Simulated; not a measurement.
The system is KMgF3.

```xyz
5
Lattice="3.9859 0.0000 0.0000 0.0000 3.9859 0.0000 0.0000 0.0000 3.9859" Properties=species:S:1:pos:R:3 pbc="T T T"
K     1.9929    1.9929    1.9929
Mg    0.0000    0.0000    0.0000
F     0.0000    0.0000    1.9929
F     0.0000    1.9929    0.0000
F     1.9929    0.0000    0.0000
```

Base run:

```yaml
Program: an electronic-structure code
Functional: PBEsol
Potentials_or_basis: all-electron LAPW, scalar-relativistic
Cutoff: 363 eV
Density_cutoff: 1451 eV
Basis_error_allowed: 0.001 eV/atom
k_mesh: 7 × 7 × 7
Occupations: fermi-dirac, width 0.05 eV
Spin: no spin polarisation
```

Its results: band gap on the k mesh 7.17 eV, indirect (least direct gap 7.46 eV); pressure 0.3 GPa.

Q: The run is repeated on the same cell with these changes: functional from PBEsol to r2SCAN; basis error allowed from 0.001 eV/atom to 0.002 eV/atom. What comes out?

A: Band gap on the k mesh 8.30 eV, indirect (least direct gap 8.59 eV); pressure -0.4 GPa.

Caveats: an odd mesh through Γ misses points on the zone boundary, where band edges often lie (some runs).

Not every run made on this cell is shown here.

Wall time of the runs with 5 atoms in the input: PBEsol single point, 5 s on 4 threads of Intel Xeon Platinum 8375C (Ice Lake); r2SCAN band structure, 16 s on 4 threads of Intel Xeon Platinum 8259CL (Skylake/Cascade Lake). Each time covers all that its run computed. The hosts were shared, so the times are rough. The program was a development build.
